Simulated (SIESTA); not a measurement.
Mg5Se: equation of state with PBEsol

Mg5Se:

```xyz
6
Lattice="5.4205 -1.7205 0.0000 5.4205 1.7205 0.0000 -2.3905 0.0000 7.5514" Properties=species:S:1:pos:R:3 pbc="T T T"
Se    4.6410    0.0000    5.3126
Mg    1.4222    0.0000    5.0820
Mg    9.2141    0.0000    3.4314
Mg    6.4239    0.0000    2.2025
Mg    3.4319    0.0000    0.7904
Mg   -1.9870    0.0000    7.0939
```

The cell comes from a database or a generator and needn't be the stable form of this composition.

```json
{
 "Program": "SIESTA 5.4.2",
 "Task": "equation of state",
 "Functional": "PBEsol",
 "Potentials or basis": "PseudoDojo 0.4 standard (PBEsol files)",
 "Basis": "DZP (energy shift 0.003 Ry; two zetas on semicore shells)",
 "Grid cutoff": "800 Ry",
 "Energy shift": "0.003 Ry",
 "k mesh": "8 × 8 × 4",
 "Occupations": "fermi-dirac, width 0.05 eV",
 "Spin": "no spin polarisation"
}
```

The equilibrium volume is 23.69 Å³/atom, the bulk modulus at fixed shape and positions is 40 GPa and the pressure derivative of the bulk modulus is 4.3.

Energy against volume, from the lowest point:
| volume (Å³/atom) | energy (meV/atom) |
| --- | --- |
| 22.066 | 15.49 |
| 22.536 | 7.40 |
| 23.005 | 2.33 |
| 23.475 | 0.00 |
| 23.944 | 0.08 |
| 24.414 | 2.37 |
| 24.883 | 6.67 |

All runs of the series together: 13 min on 1 thread of Intel(R) Xeon(R) 6975P-C (Granite Rapids) (shared host).

Caveat: the cell was scaled at fixed shape and fractional positions, which overstates the stiffness of a crystal with free parameters, most of all of layers and chains; the basis of atomic orbitals isn't converged, which shifts pressures, moduli and gaps.
